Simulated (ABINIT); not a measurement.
# CuO (Cccm) in ABINIT: notebook

The runs below take CuO through band structure, with r2SCAN, TB-mBJ.

All numbers are computed with ABINIT 10.8.3 (patched build); they aren't measurements. Logs are shortened: lines on timing, memory, paths and dates and some standing lists are left out, and cuts for length are marked. The log counts tension as positive stress, the text compression.

## (1) Starting point

It takes space group Cccm (No. 66, orthorhombic). Conventional cell: a = 3.982 Å, b = 4.307 Å, c = 5.156 Å, α = 90.00°, β = 90.00°, γ = 90.00°. Around Cu (site symmetry 2/m) lie 4 O at 1.95 Å. Around O (site symmetry 222) lie 4 Cu at 1.95 Å.

Measurements of this composition are mostly on another form, of space group No. 15.

## (2) Band structure, r2SCAN

The input, run.abi:

```
# Datasets: ground state, then fixed potential
ndtset 2

# Pseudopotentials
pp_dirpath "./"
pseudos "Cu.GGA_PBE-JTH.xml, O.GGA_PBE-JTH.xml"

# Structure
acell 3*1.0 Angstrom
rprim
     1.9909680000    -2.1535500000     0.0000000000
     1.9909680000     2.1535500000     0.0000000000
     0.0000000000     0.0000000000     5.1559280000
ntypat 2
znucl 29 8
natom 4
typat 1 1 2 2
xred
     0.5000000000     0.0000000000     0.0000000000
     0.0000000000     0.5000000000     0.5000000000
     0.5000000000     0.5000000000     0.2500000000
     0.5000000000     0.5000000000     0.7500000000
chkprim 0
chksymtnons 0
tolsym 1.0e-6

# Plane-wave basis
ecut 31.0
pawecutdg 53.0

# Exchange and correlation
ixc -497498
usekden 1
pawxcdev 0

# Bands and occupations
occopt 3
tsmear 0.00183747

# SCF cycle
nstep 100

# Output
iomode 3
prtwf 0
prteig 0
prtebands 0
enunit 1
prtden1 1
prtkden1 1
prtvha1 1
prtvclmb1 1
prtpot1 1

# Dataset 1
kptopt1 1
ngkpt1 6 6 4
nshiftk1 1
shiftk1 0.0 0.0 0.0
nband1 30
tolvrs1 1.0e-7

# Dataset 2: bands along G-X-S-R-A-Z-G-Y-X1-A1-T-Y
iscf2 -2
getden2 1
getkden2 1
nband2 36
nbdbuf2 4
tolwfr2 1.0e-11
kptopt2 -11
ndivsm2 5
prteig2 1
prtvol2 -3
kptbounds2
     0.0000000000     0.0000000000     0.0000000000
     0.4636774290     0.4636774290     0.0000000000
     0.0000000000     0.5000000000     0.0000000000
     0.0000000000     0.5000000000     0.5000000000
     0.4636774290     0.4636774290     0.5000000000
     0.0000000000     0.0000000000     0.5000000000
     0.0000000000     0.0000000000     0.0000000000
    -0.5000000000     0.5000000000     0.0000000000
    -0.4636774290     0.5363225710     0.0000000000
    -0.4636774290     0.5363225710     0.5000000000
    -0.5000000000     0.5000000000     0.5000000000
    -0.5000000000     0.5000000000     0.0000000000
```

Potentials or basis: JTH PAW PBE v2.0.

Launch:

```bash
> abinit run.abi > log 2>&1
```

run.abo:

```text
.Version 10.8.3 of ABINIT
 DATASET    1 : space group Cc c m (# 66); Bravais oC (1-face-center ortho.)
================================================================================
 Values of the parameters that define the memory need for DATASET  1.
     intxc =       0    ionmov =       0      iscf =      17    lmnmax =      18
     lnmax =       6     mgfft =      50  mpssoang =       3    mqgrid =    3194
     natom =       4  nloc_mem =       2    nspden =       1   nspinor =       1
    nsppol =       1      nsym =       8    n1xccc =       1    ntypat =       2
    occopt =       3   xclevel =       2
       mpw =        2488          nfft =       45000          nkpt =          39
 PAW method is used; the additional fine FFT grid is defined by:
   mgfftf=        64    nfftf =    102400
================================================================================
================================================================================

 DATASET    2 : space group Cc c m (# 66); Bravais oC (1-face-center ortho.)
================================================================================
 Values of the parameters that define the memory need for DATASET  2.
     intxc =       0    ionmov =       0      iscf =      -2    lmnmax =      18
     lnmax =       6     mgfft =      50  mpssoang =       3    mqgrid =    3194
     natom =       4  nloc_mem =       2    nspden =       1   nspinor =       1
    nsppol =       1      nsym =       8    n1xccc =       1    ntypat =       2
    occopt =       3   xclevel =       2
       mpw =        2504          nfft =       45000          nkpt =         397
 PAW method is used; the additional fine FFT grid is defined by:
   mgfftf=        64    nfftf =    102400
================================================================================
================================================================================

--------------------------------------------------------------------------------
------------- Echo of variables that govern the present computation ------------
--------------------------------------------------------------------------------
 -outvars: echo values of preprocessed input variables --------
            acell      1.8897261259E+00  1.8897261259E+00  1.8897261259E+00 Bohr
              amu      6.35460000E+01  1.59994000E+01
          chkprim           0
      chksymtnons           0
             ecut      3.10000000E+01 Hartree
           enunit           1
           getden1          0
           getden2          1
          getkden1          0
          getkden2          1
             iscf1         17
             iscf2         -2
              ixc     -497498
           jdtset        1    2
           kptopt1          1
           kptopt2        -11
         kptrlatt        6    0    0      0    6    0      0    0    4
          kptrlen1     3.32539355E+01
          kptrlen2     3.00000000E+01
            natom           4
            nband1         30
            nband2         36
           nbdbuf1          0
           nbdbuf2          4
           ndtset           2
           ndivsm1          0
           ndivsm2          5
            ngfft          30      30      50
          ngfftdg          40      40      64
             nkpt1         39
             nkpt2        397
            nstep         100
             nsym           8
           ntypat           2
           occopt           3
        pawecutdg      5.30000000E+01 Hartree
         pawxcdev           0
        prtebands           0
           prteig1          0
           prteig2          1
          prtkden           1
           prtpot1          1
[... 297 lines left out ...]
         ecut(hartree)=     31.000   => boxcut(ratio)=   2.04747

 Fine grid specifications (used for densities):

 getcut: wavevector=  0.0000  0.0000  0.0000  ngfft=  40  40  64
         ecut(hartree)=     53.000   => boxcut(ratio)=   2.00434
--------------------------------------------------------------------------------

================================================================================
 Non-SCF case, kpt    1 (  0.00000  0.00000  0.00000), residuals and eigenvalues=
  5.94E-12  9.91E-12  9.14E-12  8.76E-12  6.86E-12  6.98E-12  3.86E-12  3.45E-12
  8.48E-12  3.73E-12  2.64E-12  7.04E-12  3.58E-12  6.44E-13  1.64E-12  9.63E-12
  3.68E-12  8.17E-12  2.16E-12  1.29E-12  1.06E-12  1.36E-12  1.98E-12  1.08E-12
  4.02E-12  5.24E-12  4.06E-12  6.02E-12  2.08E-12  4.51E-12  4.85E-12  7.42E-12
  4.31E-12  3.71E-11  4.97E-10  4.03E-09
 -4.1133E+00 -4.1133E+00 -2.4943E+00 -2.4943E+00 -2.4933E+00 -2.4931E+00
 -2.4825E+00 -2.4825E+00 -5.9785E-01 -5.5149E-01 -1.3442E-01 -3.6143E-02
 -3.0270E-02  3.1888E-02  3.7838E-02  3.8618E-02  4.7459E-02  5.5388E-02
  7.3764E-02  7.8593E-02  7.9361E-02  8.1042E-02  8.2108E-02  9.5887E-02
  1.9511E-01  2.0250E-01  2.3460E-01  4.1323E-01  4.5706E-01  6.8208E-01
[... 4739 lines left out ...]
  1.2539E-01  2.1665E-01  2.6267E-01  4.5028E-01  5.2688E-01  5.7595E-01
  5.8715E-01  6.0935E-01  6.5970E-01  6.6567E-01  7.7922E-01  8.3944E-01
 Non-SCF case, kpt  397 ( -0.50000  0.50000  0.00000), residuals and eigenvalues=
  3.97E-12  7.87E-12  6.14E-12  3.13E-12  7.73E-12  4.20E-12  9.53E-12  7.25E-12
  1.32E-12  6.41E-12  6.06E-12  4.74E-12  2.73E-12  1.22E-12  2.09E-12  6.62E-12
  2.06E-12  1.02E-12  1.55E-12  2.00E-12  5.93E-12  8.15E-12  9.48E-12  1.47E-12
  2.16E-12  1.31E-12  1.16E-12  4.99E-12  6.02E-12  8.71E-12  6.79E-12  1.25E-12
  1.10E-10  6.39E-11  6.56E-06  1.63E-04
 -4.1133E+00 -4.1133E+00 -2.4948E+00 -2.4947E+00 -2.4932E+00 -2.4931E+00
 -2.4829E+00 -2.4828E+00 -5.5817E-01 -5.4050E-01 -8.6270E-02 -7.3683E-02
 -4.7394E-02 -2.4472E-02 -4.0861E-03  9.5004E-03  4.8319E-02  6.7825E-02
  7.2375E-02  7.8309E-02  7.8637E-02  8.0096E-02  1.1644E-01  1.2354E-01
  1.2541E-01  2.1678E-01  2.6256E-01  4.5071E-01  5.2680E-01  5.7591E-01
  5.8661E-01  6.0936E-01  6.5974E-01  6.6547E-01  7.7915E-01  8.3948E-01

Result for kinetic energy density :

--------------------------------------------------------------------------------
 Total kinetic energy density [Ha/Bohr^3]
)     Maximum=    2.6875E+00  at reduced coord.    0.5000    0.5000    0.7500
)     Minimum=    3.3061E-03  at reduced coord.    0.0000    0.5000    0.0000
   Integrated=    3.6853E+01
--------------------------------------------------------------------------------

--- !ResultsGS
iteration_state: {dtset: 2, }
comment   : Summary of ground state results
lattice_vectors:
- [  3.7623842,  -4.0696197,   0.0000000, ]
- [  3.7623842,   4.0696197,   0.0000000, ]
- [  0.0000000,   0.0000000,   9.7432918, ]
lattice_lengths: [   5.54232,    5.54232,    9.74329, ]
lattice_angles: [ 90.000,  90.000,  94.493, ] # degrees, (23, 13, 12)
lattice_volume:   2.9836830E+02
convergence: {deltae:  0.000E+00, res2:  0.000E+00, residm:  9.999E-12, diffor:  0.000E+00, }
etotal    :  -4.17692521E+02
entropy   :   0.00000000E+00
fermie    :   1.74563345E-01
cartesian_stress_tensor: null
pressure_GPa: null
xred      :
- [  5.0000E-01,   1.0264E-17,   0.0000E+00, Cu]
- [  1.0264E-17,   5.0000E-01,   5.0000E-01, Cu]
- [  5.0000E-01,   5.0000E-01,   2.5000E-01,  O]
- [  5.0000E-01,   5.0000E-01,   7.5000E-01,  O]
cartesian_forces: null
force_length_stats: {min: null, max: null, mean: null, }
...

 Integrated electronic density in atomic spheres:
 ------------------------------------------------
 Atom  Sphere_radius  Integrated_density
    1        2.00090         17.29639574
    2        2.00090         17.29639574
    3        1.41465          4.52467996
    4        1.41465          4.52467996

================================================================================

 ----iterations are completed or convergence reached----

 Mean square residual over all n,k,spin=   44.198E-13; max=  99.989E-13
 reduced coordinates (array xred) for    4 atoms
       0.500000000000      0.000000000000      0.000000000000
       0.000000000000      0.500000000000      0.500000000000
       0.500000000000      0.500000000000      0.250000000000
       0.500000000000      0.500000000000      0.750000000000

 cartesian coordinates (angstrom) at end:
    1      0.99548400000000    -1.07677500000000     0.00000000000000
    2      0.99548400000000     1.07677500000000     2.57796400000000
    3      1.99096800000000     0.00000000000000     1.28898200000000
    4      1.99096800000000     0.00000000000000     3.86694600000000
 length scales=  1.889726125908  1.889726125908  1.889726125908 bohr
              =  1.000000000000  1.000000000000  1.000000000000 angstroms
 Eigenvalues (   eV  ) for nkpt= 397  k points:
 kpt#   1, nband= 36, wtk=  1.00000, kpt=  0.0000  0.0000  0.0000 (reduced coord)
-111.92881 -111.92849  -67.87441  -67.87417  -67.84702  -67.84122  -67.55300  -67.55273
 -16.26829  -15.00691   -3.65777   -0.98350   -0.82368    0.86773    1.02963    1.05084
   1.29142    1.50719    2.00723    2.13862    2.15953    2.20528    2.23426    2.60923
   5.30933    5.51044    6.38368   11.24450   12.43727   18.56036   19.83653   19.95120
  20.31703   20.84229   21.14208   22.18901
 kpt#   2, nband= 36, wtk=  1.00000, kpt=  0.0072  0.0072  0.0000 (reduced coord)
-111.92881 -111.92848  -67.87441  -67.87416  -67.84701  -67.84119  -67.55300  -67.55272
 -16.26772  -15.00672   -3.65671   -0.98379   -0.82384    0.85133    1.04118    1.04346
   1.29940    1.50764    2.00347    2.14234    2.15985    2.20499    2.23455    2.60980
   5.30768    5.50991    6.38772   11.24901   12.43399   18.54529   19.84578   19.94179
  20.31708   20.85663   21.12919   22.19757
 kpt#   3, nband= 36, wtk=  1.00000, kpt=  0.0145  0.0145  0.0000 (reduced coord)
-111.92881 -111.92849  -67.87442  -67.87420  -67.84702  -67.84119  -67.55301  -67.55276
 -16.26602  -15.00616   -3.65365   -0.98473   -0.82441    0.81220    1.01519    1.07463
   1.32033    1.50891    1.99316    2.15243    2.16073    2.20411    2.23537    2.61151
   5.30269    5.50829    6.39980   11.26251   12.42408   18.50207   19.87173   19.91368
[... 313 lines left out ...]
 kpt#  56, nband= 36, wtk=  1.00000, kpt=  0.3985  0.3985  0.0000 (reduced coord)
-111.92769 -111.92765  -67.88542  -67.88286  -67.84244  -67.84199  -67.56141  -67.56006
 -15.29148  -14.73060   -2.12121   -1.91120   -1.59483   -0.89838   -0.16774    0.28081
   1.65403    1.90392    1.95242    2.14024    2.21142    2.33324    2.93626    3.23036
   3.35817    5.78246    8.11559   11.22565   14.56188   16.00645   16.05002   16.15254
  17.97065   20.30569   21.05645   22.50512
 kpt#  57, nband= 36, wtk=  1.00000, kpt=  0.4057  0.4057  0.0000 (reduced coord)
-111.92769 -111.92763  -67.88559  -67.88299  -67.84247  -67.84193  -67.56154  -67.56017
 -15.27765  -14.72746   -2.15147   -1.92483   -1.55690   -0.87823   -0.12574    0.23945
   1.62403    1.89769    1.95575    2.14491    2.20188    2.30871    2.98590    3.24814
   3.33185    5.79759    8.00603   11.31663   14.53025   16.04754   16.12836   16.14758
  17.77443   20.14178   21.07524   22.53521
 kpt#  58, nband= 36, wtk=  1.00000, kpt=  0.4130  0.4130  0.0000 (reduced coord)
-111.92767 -111.92762  -67.88575  -67.88312  -67.84249  -67.84187  -67.56167  -67.56028
 -15.26475  -14.72454   -2.17979   -1.93725   -1.52062   -0.85759   -0.08369    0.19893
   1.593
```

Run time: 30 min. Hardware: 1 thread of Arm Neoverse V2, shared host; peak memory 0.73 GiB.

Results:

```yaml
Free_energy: -11365.9925 eV
Pressure: -4.5 GPa
Band_gap_on_the_k_mesh: none (metal or under the smearing width)
Valence_electrons_inside_the_program's_atomic_spheres: Cu 17.30; O 4.52
```

Levels at the corners of the path, in eV from the Fermi level:
```csv
point,band 23,band 24,band 25,band 26,band 27,band 28
Γ,-2.52,-2.14,0.56,0.76,1.63,6.49
X,-1.56,-1.42,-1.41,1.13,2.55,7.31
S,-1.73,-1.70,0.21,0.46,3.95,6.27
R,-2.20,-1.94,-0.19,0.66,4.59,6.26
A,-1.61,-1.61,-0.48,-0.48,4.32,4.32
Z,-1.75,-1.75,0.11,0.11,3.74,3.74
Γ,-2.52,-2.14,0.56,0.76,1.63,6.49
Y,-1.58,-1.39,-1.34,1.15,2.39,7.51
X1,-1.56,-1.42,-1.41,1.13,2.55,7.31
A1,-1.61,-1.61,-0.48,-0.48,4.32,4.32
T,-1.58,-1.58,-0.49,-0.49,4.27,4.27
Y,-1.58,-1.39,-1.34,1.15,2.39,7.51
```

Caveat: the PAW data sets were made with another functional, which shifts forces and pressure a little; the run has no spin polarisation; semilocal functionals often make such compounds metallic where correlation or magnetic order opens a gap, which also shifts bond lengths. With open d or f shells a metallic result of r2SCAN can be an artefact of self-interaction; +U or a hybrid may open a gap.

## (3) Band structure, TB-mBJ

run.abi: that of step 2 with these lines changed.

```diff
@@ -5,3 +5,3 @@
 pp_dirpath "./"
-pseudos "Cu.GGA_PBE-JTH.xml, O.GGA_PBE-JTH.xml"
+pseudos "Cu.LDA_PW-JTH.xml, O.LDA_PW-JTH.xml"
 
@@ -31,3 +31,3 @@
 # Exchange and correlation
-ixc -497498
+ixc -208012
 usekden 1
@@ -41,2 +41,5 @@
 nstep 100
+diemix 0.3
+optforces 0
+optstress 0
 
@@ -56,3 +59,3 @@
 kptopt1 1
-ngkpt1 6 6 4
+ngkpt1 4 4 2
 nshiftk1 1
```

Potentials or basis: JTH PAW LDA v2.0.

Launch:

```bash
> abinit run.abi > log 2>&1
```

Run time: 30 min. Hardware: 1 thread of Arm Neoverse V2, shared host; peak memory 0.73 GiB.

It converged, with:

- Band gap on the k mesh: none (metal or under the smearing width)
- Valence electrons inside the program's atomic spheres: Cu 17.25; O 4.65

Levels at the corners of the path, in eV from the Fermi level:
```tsv
point	band 21	band 22	band 23	band 24	band 25	band 26	band 27	band 28	band 29	band 30
Γ	-2.60	-2.57	-2.52	-2.32	0.50	0.72	1.96	7.02	8.21	13.87
X	-2.67	-2.64	-1.44	-1.44	-1.19	1.12	3.62	8.59	10.14	11.50
S	-2.68	-2.22	-1.94	-1.70	0.25	0.45	5.01	6.72	7.26	12.11
R	-2.71	-2.60	-2.23	-1.82	-0.09	0.60	5.48	6.74	9.11	9.52
A	-2.25	-2.25	-1.60	-1.60	-0.28	-0.28	5.36	5.36	11.15	11.15
Z	-2.59	-2.59	-1.97	-1.97	0.19	0.19	4.03	4.03	12.79	12.79
Γ	-2.60	-2.57	-2.52	-2.32	0.50	0.72	1.96	7.02	8.21	13.87
Y	-2.67	-2.65	-1.42	-1.39	-1.20	1.13	3.50	8.87	10.10	11.34
X1	-2.67	-2.64	-1.44	-1.44	-1.19	1.12	3.62	8.59	10.14	11.50
A1	-2.25	-2.25	-1.60	-1.60	-0.28	-0.28	5.36	5.36	11.15	11.15
T	-2.24	-2.24	-1.58	-1.58	-0.28	-0.28	5.32	5.32	11.14	11.14
Y	-2.67	-2.65	-1.42	-1.39	-1.20	1.13	3.50	8.87	10.10	11.34
```

Caveat: the k mesh is coarse (spacing up to 0.61 Å⁻¹), so the values aren't converged; the constant c of TB-mBJ comes from the pseudo density here, which moves gaps by up to 0.3 eV between sets of potentials; the PAW data sets were made with another functional, which shifts forces and pressure a little; the run has no spin polarisation; semilocal functionals often make such compounds metallic where correlation or magnetic order opens a gap, which also shifts bond lengths.
